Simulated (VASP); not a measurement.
The system is NbRu3.

```xyz
4
Lattice="2.7751 0.0000 0.0000 -1.3875 2.4033 0.0000 0.0000 0.0000 9.0133" Properties=species:S:1:pos:R:3 pbc="T T T"
Ru    0.0000    1.6022    2.1190
Ru    0.0000    1.6022    6.8943
Ru    0.0000    0.0000    0.0000
Nb    0.0000    0.0000    4.5066
```

The cell comes from a database or a generator and needn't be the stable form of this composition.

```yaml
Program: VASP 6.6.1
Task: single point
Functional: PBE
Potentials_or_basis: VASP PAW PBE potentials, release 64 (Ru_pv, Nb_sv)
Cutoff: 520 eV
k_mesh: 11 × 11 × 3
Occupations: fermi-dirac, width 0.05 eV
Spin: no spin polarisation
```

On this cell: pressure -3.6 GPa; largest force 0.128 eV/Å; band gap on the k mesh none (metal or under the smearing width).

The same run follows on a disturbed copy (atoms moved at random, drawn with an rms of 0.05 Å):

```xyz
4
Lattice="2.7751 0.0000 0.0000 -1.3875 2.4033 0.0000 0.0000 0.0000 9.0133" Properties=species:S:1:pos:R:3 pbc="T T T"
Ru    0.0281    1.5994    2.1558
Ru    0.0343    1.5947    6.9064
Ru    0.0089    0.0091    0.0442
Nb    0.0407    0.0034    4.5013
```

Q: What does the disturbed cell give?

A: The energy (extrapolated to zero smearing) moves by +4.5 meV/atom; pressure -3.7 GPa; largest force 0.441 eV/Å; band gap on the k mesh none (metal or under the smearing width).

Forces in eV/Å, atoms in the order of the input:
```
Ru  -0.077  0.055 -0.278
Ru  -0.086  0.064  0.270
Ru   0.176 -0.110 -0.389
Nb  -0.013 -0.009  0.397
```

Stress tensor (GPa, compression positive):
```
-3.71  0.14  0.05
 0.14 -3.46 -0.05
 0.05 -0.05 -3.86
```

Of two timed runs behind this (PBE single point; inputs of 4 atoms), the shorter needed 66 s of wall time and the longer 6 min, on one MPI rank of AMD EPYC 9R45 (Zen 5). Launch command: `mpirun -np 1 vasp_std > vasp.out`. The hosts were shared with other jobs.
